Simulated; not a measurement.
**Two states of CrF3**

```
Cr F
1.0
     2.48879    1.43691    4.39704
    -2.48879    1.43691    4.39704
     0.00000   -2.87381    4.39704
Cr F
2 6
Direct
  0.00000 0.00000 0.00000
  0.50000 0.50000 0.50000
  0.86530 0.63470 0.25000
  0.25000 0.86530 0.63470
  0.63470 0.25000 0.86530
  0.13470 0.36530 0.75000
  0.75000 0.13470 0.36530
  0.36530 0.75000 0.13470
```

Single point with r2SCAN. Cutoff 500 eV, PAW datasets, 5×5×5 Γ-centred k mesh, fermi-dirac filling (width 0.0324 eV).

State A: Cr1 up, Cr2 up (collinear spin). State B: Cr1 down, Cr2 up (collinear spin).

Task: Which state is lower, and how do they differ?

Result: State B is lower by 5.2 meV an atom at zero smearing.

```csv
state,free energy (meV/atom),largest moment in a small sphere (μB),net moment (μB/cell),gap on mesh (eV),pressure (GPa),largest force (eV/Å)
A,5.2,2.40,6.00,2.28,2.3,0.17
B,0.0,2.36,0.00,3.00,1.8,0.11
```

Origin: a database entry at a rescaled volume. Caveats: an odd or shifted mesh can miss the band edges, so this level's true gap may be smaller.

Time and hardware: of two timed runs behind this (inputs of 8 atoms), the shorter took 95 s of wall time and the longer 5.6 min, on one thread (processor not recorded). The program was a development build.
